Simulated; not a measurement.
# LiF (Griceite): the effect of functional

The system is LiF (Griceite).

```xyz
2
Lattice="0.0000 2.0140 2.0140 2.0140 0.0000 2.0140 2.0140 2.0140 0.0000" Properties=species:S:1:pos:R:3 pbc="T T T"
F     2.0140    2.0140    2.0140
Li    0.0000    0.0000    0.0000
```

Alike in all runs:

* Program: an electronic-structure code
* Task: band structure
* Potentials or basis: all-electron LAPW, scalar-relativistic
* Basis error allowed: 0.001 eV/atom
* k mesh: 11 × 11 × 11
* Occupations: fermi-dirac, width 0.05 eV
* Spin: no spin polarisation

| functional | cutoff | gap on the mesh (eV) | pressure (GPa) |
| --- | --- | --- | --- |
| PBEsol | 287 eV (chosen from the basis error) | ? | ? |
| LDA | 286 eV (chosen from the basis error) | 8.82 | -6.4 |
| r2SCAN | 288 eV (chosen from the basis error) | 10.06 | -2.1 |

Task: What does the run with functional PBEsol give?

Result: gap on the mesh 8.90 eV; pressure -1.2 GPa.

Wall-clock times with 2 atoms in the input: PBEsol band structure, 4.5 s; r2SCAN band structure, 7.9 s; LDA band structure, 10 s. They ran on one thread of AMD EPYC 7R43 (Zen 3). Each time covers all that its run computed. The hosts were shared, and the program was a development build.
